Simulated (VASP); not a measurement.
**Ge in VASP: one cell, several levels of theory**

Ge built on the diamond prototype, under -2.0 % equal strain in all directions is computed at one geometry. Runs: PBE, r2SCAN. The results are then set beside those of the unnamed code for the same cell.

The runs shown are made with VASP 6.6.1. PAW datasets, plane waves. (Simulation; spin polarisation is off.)

**What is known from experiment.**

The values are for bulk germanium in the cubic diamond structure (Fd-3m); all but the Raman line are taken from reference works and serve as general guides rather than fine tests. The room-temperature lattice constant is 0.5658 nm [5] and the density at 298 K is 5.3234 g/cm³ [6]; the two agree to within 0.1%. At room temperature the linear thermal expansion coefficient is 5.8 × 10⁻⁶ /K and the specific heat is 0.31 J/(g K) [7]. The room-temperature elastic constants are C11 = 1.289, C12 = 0.483 and C44 = 0.671, in units of 10¹² dyn/cm² [3]. Coherent inelastic neutron scattering at room temperature puts the zone-centre optical phonon at 9.02 ± 0.02 THz [1]. Micro-Raman scattering with 488 nm excitation gives 301 cm⁻¹ for the same mode in a bulk reference sample [8], which agrees within the neutron uncertainty. At X the neutron frequencies are 2.38 ± 0.02 THz (TA), 7.14 ± 0.02 THz (the degenerate LA/LO mode) and 8.17 ± 0.03 THz (TO) [1]. At L they are 1.87 ± 0.02 THz (TA), 6.63 ± 0.04 THz (LA), 7.27 ± 0.02 THz (the optical mode of L1 symmetry) and 8.55 ± 0.03 THz (TO) [1].

The fundamental gap is indirect, from Γ8 to L6, and magnetotransmission at 1.5 K gives 0.744 ± 0.001 eV [4]. The 1S indirect exciton, measured at 2.1 and 5.1 K, lies at 0.74046 ± 0.00003 eV [4], lower by the exciton binding energy of roughly 4 meV, so it is not itself the band gap. The direct gap at Γ, from magnetoabsorption, is 0.898 ± 0.001 eV at 1.5 K and 0.805 ± 0.001 eV at 293 K [4], a fall of 0.093 eV on warming. Electroreflectance at 10 K gives a valence-band spin-orbit splitting of 0.297 eV [4]. A static calculation without spin-orbit coupling misses the rise of the valence-band top by a third of this splitting, about 0.1 eV, as well as the zero-point lowering of the gaps, and both omissions make its gaps larger. The pressure coefficients are 5 × 10⁻⁶ eV cm²/kgf for the indirect gap and 12 × 10⁻⁶ eV cm²/kgf for the direct gap [9], or about 0.05 and 0.12 eV/GPa. The static dielectric constant at room temperature is 16.0 [7].

Cyclotron and magnetophonon resonance over 30–100 K give electron masses at the L minimum of 0.0807 ± 0.0008 m0 (transverse) and 1.57 ± 0.03 m0 (longitudinal) [2]. At 30 K the electron mass at Γ is 0.0380 ± 0.0005 m0 from piezomagnetoreflectance, and the split-off hole mass is 0.095 ± 0.007 m0 from piezomagnetoabsorption [2]. Cyclotron resonance at 4 K, with the field along [100], [110] and [111] in turn, gives heavy-hole masses of 0.284 ± 0.001, 0.352 ± 0.004 and 0.376 ± 0.001 m0, and light-hole masses of 0.0438 ± 0.0003, 0.0430 ± 0.0003 and 0.0426 ± 0.0002 m0 [2]. These hole masses describe orbits around the field direction, not the band curvature along it.

Sources

[1] a printed reference work, on heat capacities and phonon frequencies of group IV semiconductors
[2] a printed reference work, on effective masses and transport in group IV semiconductors
[3] a printed reference work, on silicon and semiconductor properties for mechanical sensors
[4] a printed reference work, on band gaps and excitons of Group IV semiconductors
[5] a printed reference work, on introduction to compound semiconductors and their properties
[6] a printed reference work, on unit conversions and silicon and germanium properties
[7] a printed reference work, on semiconductor property tables for germanium, silicon, gallium arsenide
[8] "Defect-free high Sn-content GeSn on insulator grown by rapid melting growth" (2016, doi:10.1038/srep38386)
[9] a printed reference work, on pressure dependence of semiconductor energy gaps

The runs below aren't set against these values.

**1. The cell**

The cell comes from an earlier relaxation with r2SCAN in another program.

The symmetry is Fd-3m (No. 227, cubic); conventional cell a = 5.560 Å, 21.49 Å³ an atom. Around Ge lie 4 Ge at 2.41 Å.

Structure file:

```
CELL_PARAMETERS angstrom
0.00000 2.78014 2.78014
2.78014 0.00000 2.78014
2.78014 2.78014 0.00000
ATOMIC_POSITIONS crystal
Ge 0.00000 0.00000 0.00000
Ge 0.25000 0.25000 0.25000
```

**2. PBE at this geometry**

File INCAR:

```
ENCUT = 520.000000
SIGMA = 0.020000
EDIFF = 1.00e-07
GGA = PE
PREC = Accurate
IBRION = -1
ISIF = 2
ISMEAR = -1
NBANDS = 21
NELM = 120
NSW = 0
LASPH = .TRUE.
LCHARG = .FALSE.
LWAVE = .FALSE.
LREAL = .FALSE.
```

File KPOINTS:

```
KPOINTS created by Atomic Simulation Environment
0
Gamma
8 8 8
0 0 0
```

File KPOINTS_OPT:

```
special points
7
Reciprocal
0.0000000000 0.0000000000 0.0000000000 1
0.5000000000 0.0000000000 0.5000000000 1
0.6250000000 0.2500000000 0.6250000000 1
0.3750000000 0.3750000000 0.7500000000 1
0.5000000000 0.5000000000 0.5000000000 1
0.5000000000 0.2500000000 0.7500000000 1
0.0000000000 0.0000000000 0.5000000000 1
```

File POSCAR:

```
Ge
 1.0000000000000000
     0.0000000000000000    2.7801360418000001    2.7801360418000001
     2.7801360418000001    0.0000000000000000    2.7801360418000001
     2.7801360418000001    2.7801360418000001    0.0000000000000000
 Ge
   2
Cartesian
  0.0000000000000000  0.0000000000000000  0.0000000000000000
  1.3900680208999998  1.3900680208999998  1.3900680208999998
```

Potentials: the recommended PBE PAW datasets, 28 valence electrons in the neutral cell.

Run with:

```
$ mpirun -np 1 vasp_std
```

Standard output, without the iteration lines:

```text
POSCAR found type information on POSCAR Ge
 POSCAR found :  1 types and       2 ions
 LDA part: xc-table for (Slater+PW92), standard interpolation
 POSCAR, INCAR and KPOINTS ok, starting setup
 FFT: planning ... GRIDC
 FFT: planning ... GRID_SOFT
 FFT: planning ... GRID
 WAVECAR not read
 entering main loop
 Start KPOINTS_OPT (optional k-point list driver)
k-point batch [1-7\7]
```

OSZICAR:

```text
N       E                     dE             d eps       ncg     rms          rms(c)
DAV:   1     0.194423912030E+03    0.19442E+03   -0.14554E+04  1355   0.372E+03
DAV:   2     0.191581729204E+02   -0.17527E+03   -0.16885E+03  1223   0.643E+02
DAV:   3    -0.811760397250E+01   -0.27276E+02   -0.27116E+02  1393   0.143E+02
DAV:   4    -0.900865758045E+01   -0.89105E+00   -0.89064E+00  1373   0.304E+01
DAV:   5    -0.902288768247E+01   -0.14230E-01   -0.14230E-01  1363   0.424E+00    0.344E+00
DAV:   6    -0.895185572188E+01    0.71032E-01   -0.24319E-02  1368   0.137E+00    0.204E+00
DAV:   7    -0.891535511725E+01    0.36501E-01   -0.55676E-02  1452   0.198E+00    0.151E-01
DAV:   8    -0.891713131735E+01   -0.17762E-02   -0.59295E-03  1348   0.850E-01    0.444E-02
DAV:   9    -0.891726760359E+01   -0.13629E-03   -0.19904E-04  1437   0.175E-01    0.151E-02
DAV:  10    -0.891727687954E+01   -0.92759E-05   -0.24568E-05  1431   0.642E-02    0.657E-03
DAV:  11    -0.891727822663E+01   -0.13471E-05   -0.44659E-06  1387   0.305E-02    0.165E-03
DAV:  12    -0.891727836208E+01   -0.13545E-06   -0.16847E-07  1121   0.358E-03    0.510E-04
DAV:  13    -0.891727834998E+01    0.12098E-07   -0.11300E-08   779   0.129E-03
   1 F= -.89172783E+01 E0= -.89172779E+01  d E =-.854602E-06
       N       E                     dE             ncg
DAV:   1     0.118561914176E+03   -0.72706E+04      332
DAV:   2    -0.106910048613E+04   -0.11877E+04      294
DAV:   3    -0.125181979941E+04   -0.18272E+03      329
DAV:   4    -0.125744946547E+04   -0.56297E+01      349
DAV:   5    -0.125753761964E+04   -0.88154E-01      324
DAV:   6    -0.125754009657E+04   -0.24769E-02      344
DAV:   7    -0.125754020404E+04   -0.10746E-03      329
DAV:   8    -0.125754020976E+04   -0.57189E-05      367
DAV:   9    -0.125754021008E+04   -0.31877E-06      307
DAV:  10    -0.125754021009E+04   -0.18063E-07      232
```

The lines after F= are the extra pass for the points of KPOINTS_OPT, at fixed density; their E is not a total energy.

Parts of OUTCAR:

```text
k-points           NKPTS =     29   k-points in BZ     NKDIM =     29   number of bands    NBANDS=     21

   NELECT =      28.0000    total number of electrons

   dimension x,y,z NGX =    30 NGY =   30 NGZ =   30
   dimension x,y,z NGXF=    60 NGYF=   60 NGZF=   60

  energy-cutoff  :      520.00
  volume of cell :       42.98
      direct lattice vectors                 reciprocal lattice vectors
     0.000000000  2.780136042  2.780136042    -0.179847314  0.179847314  0.179847314
     2.780136042  0.000000000  2.780136042     0.179847314 -0.179847314  0.179847314
     2.780136042  2.780136042  0.000000000     0.179847314  0.179847314 -0.179847314

 k-points in reciprocal lattice and weights: KPOINTS created by Atomic Simulation Env
   0.00000000  0.00000000  0.00000000       0.002
   0.12500000  0.00000000  0.00000000       0.016
   0.25000000  0.00000000  0.00000000       0.016
   0.37500000  0.00000000  0.00000000       0.016
   0.50000000  0.00000000  0.00000000       0.008
   0.12500000  0.12500000  0.00000000       0.012
   0.25000000  0.12500000  0.00000000       0.047
   0.37500000  0.12500000  0.00000000       0.047
[... 21 more k-points ...]

 E-fermi :   5.6900

 k-point     1 :       0.0000    0.0000    0.0000
  band No.  band energies     occupation
      1     -19.3791      2.00000
      2     -19.3791      2.00000
      3     -19.3791      2.00000
      4     -19.3388      2.00000
      5     -19.3388      2.00000
      6     -19.0983      2.00000
      7     -19.0983      2.00000
      8     -19.0983      2.00000
      9     -19.0794      2.00000
     10     -19.0794      2.00000
     11      -7.6646      2.00000
     12       5.5183      1.99963
     13       5.5184      1.99963
     14       5.5184      1.99963
     15       6.0400      0.00000
     16       8.0914      0.00000
     17       8.0914      0.00000
     18       8.0914      0.00000
     19      12.0682      0.00000
     20      15.1405      0.00000
     21      15.1405      0.00000

 k-point     2 :       0.1250    0.0000    0.0000
  band No.  band energies     occupation
      1     -19.3886      2.00000
      2     -19.3886      2.00000
      3     -19.3764      2.00000
      4     -19.3255      2.00000
      5     -19.3255      2.00000
      6     -19.1108      2.00000
      7     -19.1107      2.00000
      8     -19.1017      2.00000
      9     -19.0691      2.00000
     10     -19.0691      2.00000
     11      -7.4646      2.00000
     12       3.2205      2.00000
     13       5.1584      2.00000
     14       5.1584      2.00000
     15       6.8046      0.00000
     16       8.5688      0.00000
     17       8.5688      0.00000
     18       9.1880      0.00000
     19      13.0351      0.00000
     20      14.1800      0.00000
     21      14.1800      0.00000

 k-point     3 :       0.2500    0.0000    0.0000
  band No.  band energies     occupation
      1     -19.4000      2.00000
      2     -19.4000      2.00000
      3     -19.3695      2.00000
      4     -19.3058      2.00000
      5     -19.3058      2.00000
      6     -19.1258      2.00000
      7     -19.1258      2.00000
      8     -19.1099      2.00000
      9     -19.0579      2.00000
     10     -19.0579      2.00000
     11      -6.8829      2.00000
     12       0.7234      2.00000
     13       4.5786      2.00000
     14       4.5786      2.00000
     15       6.3735      0.00000
     16       9.2189      0.00000
     17       9.2189      0.00000
     18      11.4669      0.00000
     19      13.6345      0.00000
     20      13.9319      0.00000
     21      13.9319      0.00000

 k-point     4 :       0.3750    0.0000    0.0000
  band No.  band energies     occupation
      1     -19.4055      2.00000
      2     -19.4055      2.00000
      3     -19.3625      2.00000
      4     -19.2940      2.00000
      5     -19.2940      2.00000
      6     -19.1334      2.00000
      7     -19.1334      2.00000
      8     -19.1184      2.00000
      9     -19.0522      2.00000
     10     -19.0522      2.00000
     11      -6.0242      2.00000
     12      -1.3427      2.00000
     13       4.1711      2.00000
     14       4.1711      2.00000
     15       5.9991      0.00000
     16       9.3395      0.00000
     17       9.3395      0.00000
     18      12.8413      0.00000
     19      14.1898      0.00000
     20      15.1931      0.00000
     21      15.1931      0.00000

[... the tables of k-points 5 to 29 left out ...]

  Total        2.1418559      2.1418559      2.1418559      0.0000000      0.0000000      0.0000000
  in kB       79.8495911     79.8495911     79.8495911      0.0000000      0.0000000      0.0000000
  external PRESSURE =      79.8495911 kB  Pullay stress =       0.0000000 kB

 POSITION                                       TOTAL-FORCE (eV/Angst)
 -----------------------------------------------------------------------------------
      0.00000      0.00000      0.00000         0.000000     -0.000000     -0.000000
      1.39007      1.39007      1.39007        -0.000000      0.000000      0.000000
 -----------------------------------------------------------------------------------
    total drift:                                0.000000      0.000000      0.000000

  FREE ENERGIE OF THE ION-ELECTRON SYSTEM (eV)
  ---------------------------------------------------
  free  energy   TOTEN  =        -8.9172783500 eV

  energy  without entropy=       -8.9172774954  energy(sigma->0) =       -8.91727792
```

Hardware: 1 MPI rank of Intel Xeon Platinum 8488C, shared host.

The levels at the points of KPOINTS_OPT are read from vasprun.xml.

Levels at the named points, in eV from the top of band v (v: the last filled band by count, c: the next):

```tsv
point	v−1	v	c	c+1
Γ	0.00	0.00	0.52	2.57
X	-3.26	-3.26	0.68	0.68
U	-4.61	-2.80	1.12	4.19
K	-4.61	-2.80	1.12	4.19
L	-1.49	-1.49	0.35	3.77
W	-4.16	-4.16	4.54	4.54
```

PBE gives an indirect gap of 0.35 eV, from Γ to L; the least direct gap is 0.52 eV. Pressure: 7.98 GPa; the forces vanish within 0.01 eV/Å.

[end of part 1 of 2]

Wall times with 2 atoms in the input: PBE single point, 37 s; r2SCAN single point, 2.6 min. They ran on one MPI rank of Intel Xeon Platinum 8488C. The times give a sense of scale, and aren't a controlled comparison. The machines were shared with other jobs, which can slow a run.
